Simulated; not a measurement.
## NbRu3: equation of state with LDA

The system is NbRu3.

```
Ru Nb
1.0
     2.77506    0.00000    0.00000
    -1.38753    2.40327    0.00000
     0.00000    0.00000    9.01327
Ru Nb
3 1
Cartesian
  0.0000 1.6022 2.1190
  0.0000 1.6022 6.8943
  0.0000 0.0000 0.0000
  0.0000 0.0000 4.5066
```

The cell comes from a database or a generator and needn't be the stable form of this composition.

* Program: an electronic-structure code
* Task: equation of state
* Functional: LDA
* Potentials or basis: all-electron LAPW, scalar-relativistic
* Basis error allowed: 0.002 eV/atom
* k mesh: 11 × 11 × 3
* Occupations: fermi-dirac, width 0.05 eV
* Spin: no spin polarisation

| Item | Value |
| --- | --- |
| Equilibrium volume | 14.07 Å³/atom (rough: see the caveat) |
| Bulk modulus at fixed shape and positions | 308 GPa (rough) |

Energy against volume, from the lowest point:
| volume (Å³/atom) | energy (meV/atom) |
| --- | --- |
| 14.126 | 0.00 |
| 14.427 | 7.95 |
| 14.727 | 26.60 |
| 15.028 | 54.75 |
| 15.328 | 91.32 |
| 15.629 | 135.33 |
| 15.930 | 185.93 |

All runs of the series together: 4.9 min on 2 threads of Arm Neoverse V1 (shared host).

Caveat: the minimum lies near or beyond the end of the volumes run; the cell was scaled at fixed shape and fractional positions, which overstates the stiffness of a crystal with free parameters, most of all of layers and chains.
